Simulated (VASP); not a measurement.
Here is a VASP 6.6.1 calculation.

The input POSCAR:

```
ZrPbO3
1.0
    4.1175319440      0.0000000000      0.0000000000
    0.0000000000      4.1175319440      0.0000000000
    0.0000000000      0.0000000000      4.1175319440
Zr Pb O
1 1 3
Direct
    0.0000000000      0.0000000000      0.0000000000
    0.5000000000      0.5000000000      0.5000000000
    0.5000000000      0.0000000000      0.0000000000
    0.0000000000      0.0000000000      0.5000000000
    0.0000000000      0.5000000000      0.0000000000
```

Contents of INCAR.step1:

```
SYSTEM = ZrPbO3
ALGO     = Normal         ! electronic algorithm
EDIFF    = 1E-4           ! SCF threshold, eV
ENCUT    = 520            ! plane-wave cutoff, eV
GGA      = PE             ! functional
ISMEAR   = 0              ! smearing method
LASPH    = .True.         ! aspherical terms in the spheres
LCHARG   = .False.        ! write CHGCAR
LREAL    = .False.        ! projectors in reciprocal space
LWAVE    = .True.         ! write WAVECAR
NBANDS   = 30             ! bands
NELM     = 100            ! most SCF steps
PREC     = Accurate       ! precision mode
SIGMA    = 0.02           ! smearing width, eV
```

INCAR.step2

```
SYSTEM = ZrPbO3
ALGO     = Normal         ! electronic algorithm
EDIFF    = 1E-6           ! SCF threshold, eV
ENCUT    = 520            ! plane-wave cutoff, eV
ISIF     = 2              ! what is computed and relaxed
ISMEAR   = 0              ! smearing method
ISTART   = 1            
LASPH    = .True.         ! aspherical terms in the spheres
LCHARG   = .False.        ! write CHGCAR
LMIXTAU  = .True.       
LREAL    = .False.        ! projectors in reciprocal space
LWAVE    = .False.        ! write WAVECAR
METAGGA  = R2SCAN         ! meta-GGA
NBANDS   = 30             ! bands
NELM     = 100            ! most SCF steps
PREC     = Accurate       ! precision mode
SIGMA    = 0.02           ! smearing width, eV
```

The input KPOINTS:

```
k-points
0
Gamma
  6 6 6
  0 0 0
```

Potentials or basis: VASP PAW PBE potentials, release 64 (Zr_sv, Pb_d, O).

The run is started by

```sh
$ cat potpaw_PBE.64/Zr_sv/POTCAR potpaw_PBE.64/Pb_d/POTCAR potpaw_PBE.64/O/POTCAR > POTCAR
$ cp INCAR.step1 INCAR
$ mpirun -np 1 vasp_std > vasp.out
$ cp INCAR.step2 INCAR
$ mpirun -np 1 vasp_std > vasp.out
```

**Question.** Predict the band gap on the k mesh.

**Answer.** 2.90 eV, direct.

**Question.** What does it give for the pressure?

**Answer.** 5.8 GPa.

Caveat: the PAW data sets were made with another functional, which shifts forces and pressure a little; spin-orbit coupling is left out, which as a rule narrows the gap of such compounds by several tenths of an eV. r2SCAN opens gaps a little over a GGA but as a rule still falls short of measured ones.

Timing: the r2SCAN single point behind this (5 atoms in its input) needed 87 s (wall time) on one MPI rank of Intel Xeon Platinum 8488C (Sapphire Rapids). The host was shared with other jobs.
